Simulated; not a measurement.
# Re: stiffness from a series of strains

```xyz
3
Lattice="1.3839 0.7990 6.6986 -1.3839 0.7990 6.6986 0.0000 -1.5980 6.6986" Properties=species:S:1:pos:R:3 pbc="T T T"
Re    0.0000    0.0000    0.0000
Re    0.0000    0.0000    4.4648
Re    0.0000    0.0000   15.6311
```

Atom numbers follow the list: Re1, Re2, Re3.

The cell is the one relaxed in the Materials Project (mp-975065), not relaxed further here; entries there can be hypothetical.

Spin polarisation is left out, and whether a magnetic state lies lower isn't shown here.

No spin–orbit coupling, which matters for the heavy atoms here.

Theory: DFT, PBE, all-electron LAPW, scalar-relativistic.

Sampling and basis: a Γ-centred 15×15×15 k mesh, Fermi–Dirac smearing of 0.05 eV, basis error target 0.5 meV/atom, no spin polarisation.

The strain is applied along the Cartesian axes of the cell as listed (the other components stay zero). Fractional coordinates are held (clamped ions).

σ is the change of stress from the unstrained cell, whose pressure is 3.66 GPa (positive in compression); in σ tension is positive, so slopes are stress–strain coefficients at that pressure. In a metal the k mesh adds noise.

Only quantities that a quadratic follows smoothly over the whole series are listed; rougher ones are left out.

| εzz | σzz (GPa) | σxx (GPa) |
| --- | --- | --- |
| -0.0300 | -23.06 | -7.58 |
| -0.0100 | -7.05 | -2.39 |
| 0.0000 | 0.00 | 0.00 |
| 0.0100 | 6.53 | 2.25 |
| 0.0200 | 12.57 | 4.37 |
| 0.0300 | 18.04 | 6.39 |

Question: Fit the series and read off the stiffness at zero strain.

Answer: Least-squares fits y = p0 + p1 x + p2 x² to the rows give σzz (GPa): p1 = 684, p2 = -2800; σxx (GPa): p1 = 233, p2 = -660. So C33 = 684 GPa and C13 = 233 GPa, for these axes.

Question: One run, at εzz = -0.0200, is withheld. Predict its row.

Answer: The fits give -14.80, -4.92; the run gave -14.71, -4.92.

Time and hardware: 7 timed runs behind this (inputs of 3 atoms) took 7 to 10 min of wall time each (median 8 min), on one thread of various Arm Neoverse and Intel Xeon processors. Launch command: `dft run input.yaml --threads 1 --pin off --max-ram 6144MiB --backend cpu --events-out ev --progress --plain --runs-dir out`. The hosts were shared with other jobs. The program was a development build.
